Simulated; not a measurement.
Pd:

```
CELL_PARAMETERS angstrom
-1.57228 1.57228 1.57228
1.57228 -1.57228 1.57228
1.57228 1.57228 -1.57228
ATOMIC_POSITIONS crystal
Pd 0.00000 0.00000 0.00000
```

This isn't the form of Pd at room conditions, which is fcc.

Base run:

```yaml
Program: an electronic-structure code
Functional: LDA
Potentials_or_basis: all-electron LAPW, scalar-relativistic
Cutoff: 273 eV
Density_cutoff: 1091 eV
Basis_error_allowed: 0.001 eV/atom
k_mesh: 12 × 12 × 12
Occupations: fermi-dirac, width 0.05 eV
Spin: no spin polarisation
```

Its results: pressure -15.3 GPa.

Q: The run is repeated on the same cell with these changes: functional from LDA to r2SCAN. What comes out?

A: Pressure -5.6 GPa.

Not every run made on this cell is shown here.

Wall-clock times: LDA band structure, 9.1 s; r2SCAN band structure, 11 s. They ran on one thread of Arm Neoverse V1. Each time covers all that its run computed. The hosts were shared, so the times are rough. The program was a development build.
